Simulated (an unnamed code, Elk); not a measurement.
Cost and result for the band gap of PbO

It takes space group P4/nmm (No. 129, tetragonal). Conventional cell: a = 3.990 Å, b = 3.990 Å, c = 5.010 Å, α = 90.00°, β = 90.00°, γ = 90.00°. Around Pb (site symmetry 4mm) lie 4 O at 2.33 Å. O (site symmetry -4m2) is surrounded by 4 Pb at 2.33 Å.

```tsv
rung	level	program and potentials	cutoff (eV)	k mesh	task	core time	chip	band gap (eV)	miss (eV)	notes
GGA	PBEsol	unnamed code, all-electron LAPW, scalar-relativistic	-	4 × 4 × 4	single point	25 s	Arm Neoverse V2	1.09	-0.81	mesh may miss the edge
GGA	PBEsol	unnamed code, PAW datasets made for the crystal	320	7 × 7 × 6	band structure	34 s	Arm Neoverse V1	1.09	-0.81	from the band path
GGA	PBEsol	unnamed code, all-electron LAPW, scalar-relativistic	-	5 × 5 × 4	band structure	56 s	Arm Neoverse V2	1.09	-0.81	from the band path
LDA	LDA	Elk, all-electron APW+lo	-	7 × 7 × 6	band structure	-	Arm Neoverse V1	1.12	-0.78	from the band path
GGA	PBE	Elk, all-electron APW+lo	-	7 × 7 × 6	band structure	-	Arm Neoverse V1	1.16	-0.74	from the band path
GGA	PBEsol	Elk, all-electron APW+lo	-	7 × 7 × 6	band structure	-	Arm Neoverse V1	(a)	?	from the band path
```

Times are single runs on shared hosts and different chips, so they are rough; meshes, cutoffs and the tasks' sizes weigh on the time. All rows: no spin polarisation. Gaps are the least found on the k mesh or the band path, and a mesh can miss the band edges. The cell comes from a database and isn't always the measured one. Meshes differ between rows, which moves values too. All levels ran on this one cell, unrelaxed unless noted. Meshes are those of the run's cell of 4 atoms unless a note names another. Misses use the values as printed. Runs on faulty files, with rough fits or with known faults for this quantity aren't shown. No row holds spin-orbit coupling.

Measured: 1.9 eV (arxiv:1210.8405). The runs are for a static lattice.

Estimate the value left out from the other rows.

(a) 1.10 eV, miss -0.80.
